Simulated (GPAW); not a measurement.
The system is ZrPbO3.

```xyz
5
Lattice="4.2089 0.0000 0.0000 0.0000 4.2089 0.0000 0.0000 0.0000 4.2089" Properties=species:S:1:pos:R:3 pbc="T T T"
Pb    2.1045    2.1045    2.1045
Zr    0.0000    0.0000    0.0000
O     0.0000    2.1045    0.0000
O     0.0000    0.0000    2.1045
O     2.1045    0.0000    0.0000
```

The cell is a database's computed one.

* Program: GPAW 26.7.0
* Task: relaxation of cell and atoms
* Functional: LDA
* Potentials or basis: the program's PAW data sets (release 1.2.1) made for this functional
* Cutoff: 800 eV
* Basis: pw
* k mesh: 6 × 6 × 6
* Occupations: gaussian, width 0.05 eV
* Spin: no spin polarisation
* Hubbard terms: Zr d U = 3 eV

At the start: pressure -10.0 GPa; volume 14.91 Å³/atom.

Question: How do energy, volume and symmetry change on relaxing?

Answer: Over 4 steps the energy falls by 30.6 meV/atom and the volume is 13.97 Å³/atom (-6.3 %); space group Pm-3m (No. 221, to 0.05 Å).

The path:
| step | energy change (eV) | largest force (eV/Å) | pressure (GPa) | volume (Å³) |
| --- | --- | --- | --- | --- |
| 1 | 0.0000 | 0.0000 | -10.02 | 74.56 |
| 2 | -0.0347 | 0.0000 | -8.95 | 73.97 |
| 3 | -0.1519 | 0.0000 | 0.81 | 69.52 |
| 4 | -0.1528 | 0.0000 | -0.06 | 69.86 |

Final structure:
```
Pb Zr O
1.0
     4.11852    0.00000    0.00000
     0.00000    4.11852    0.00000
     0.00000    0.00000    4.11852
Pb Zr O
1 1 3
Direct
  0.50000 0.50000 0.50000
  0.00000 0.00000 0.00000
  0.00000 0.50000 0.00000
  0.00000 0.00000 0.50000
  0.50000 0.00000 0.00000
```

Caveat: the real-space grid changes only in steps as the cell moves.

Timing: the LDA+U cell relaxation behind this (5 atoms in its input) took 2.6 min (wall time) on one thread of Arm Neoverse V2. The host was shared with other jobs.
